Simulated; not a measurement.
**LuN: pressure against volume**

An exercise on one series of results from a longer session: the logs are not shown, and one member is left open.

Computed with an electronic-structure code (DFT LDA, scalar-relativistic, unless a step's input says otherwise).

## Starting point

It takes space group Fm-3m (No. 225, cubic). Conventional cell: a = 4.766 Å, b = 4.766 Å, c = 4.766 Å, α = 90.00°, β = 90.00°, γ = 90.00°. Lu (site symmetry m-3m) is surrounded by 6 N at 2.38 Å. N (site symmetry m-3m) has 6 Lu at 2.38 Å as nearest neighbours.

Coordinates:

```xyz
2
Lattice="0.0000 2.3830 2.3830 2.3830 0.0000 2.3830 2.3830 2.3830 0.0000" Properties=species:S:1:pos:R:3 pbc="T T T"
Lu    0.0000    0.0000    0.0000
N     2.3830    2.3830    2.3830
```

Atoms are numbered in the order of the input: Lu1, N2.

The first run:

input.yaml reads:

```yaml
crystal:
  lattice:
    - [0.0, 2.3343536971, 2.3343536971]
    - [2.3343536971, 0.0, 2.3343536971]
    - [2.3343536971, 2.3343536971, 0.0]
  atoms:
    - { symbol: Lu, position: [0.0, 0.0, 0.0] }
    - { symbol: "N", position: [0.5, 0.5, 0.5] }
kpoints:
  mp_grid: { grid: [9, 9, 9] }
  band_path:
    path:
      - [0.0, 0.0, 0.0]
      - [0.5, 0.0, 0.5]
      - [0.625, 0.25, 0.625]
      - [0.375, 0.375, 0.75]
      - [0.0, 0.0, 0.0]
      - [0.5, 0.5, 0.5]
      - [0.5, 0.25, 0.75]
      - [0.5, 0.0, 0.5]
    npoints: 5
scf:
  occupations: { method: fermi_dirac, width: 0.03 }
hamiltonian:
  xc: lda
  pseudopotentials: { kind: all_electron, lapw: { basis_error: 0.00025 } }
output:
  forces: true
  stress: true
  eigenvalues: true
```

Command:

```
$ dft run input.yaml --threads 1 --pin off --max-ram 3072MiB --backend cpu --events-out ev --progress --plain --runs-dir out
```

Steps of the session up to this table: Volume × 0.94, LAPW; Volume × 0.94, PAW; Volume × 0.94, crystal datasets; Volume × 0.98, LAPW; Volume × 0.98, PAW; Volume × 0.98, crystal datasets; Volume × 1.01, LAPW; Volume × 1.01, PAW; Volume × 1.01, crystal datasets; Volume × 1.04, LAPW; Volume × 1.04, PAW; Volume × 1.04, crystal datasets.

One table of the session follows, with a row left open; its other results are not shown here.

| method | volume (Å³/atom) | pressure (GPa) |
| --- | --- | --- |
| LAPW | 12.720 | -1.66 |
| LAPW | 13.262 | -8.91 |
| LAPW | 13.668 | -13.47 |
| LAPW | 14.074 | -17.32 |
| PAW | 12.720 | -1.64 |
| PAW | 13.262 | -8.92 |
| PAW | 13.668 | -13.50 |
| PAW | 14.074 | ? |
| crystal datasets | 12.720 | -1.66 |
| crystal datasets | 13.262 | -8.91 |
| crystal datasets | 13.668 | -13.47 |
| crystal datasets | 14.074 | -17.31 |

**Question.** Estimate the row for PAW, 14.074.

As computed: pressure (GPa): -17.35. In the column «pressure (GPa)» it is the lowest.

Limits of these values: Warnings in the runs' records: gradients without spin orbit, crystal datasets made.

Run times: 12 timed runs behind this (inputs of 2 atoms) took 3.6 to 18 s of wall time each (median 8.6 s), on one thread of Intel Xeon Platinum 8375C (Ice Lake). The hosts were shared with other jobs. The program was a development build.
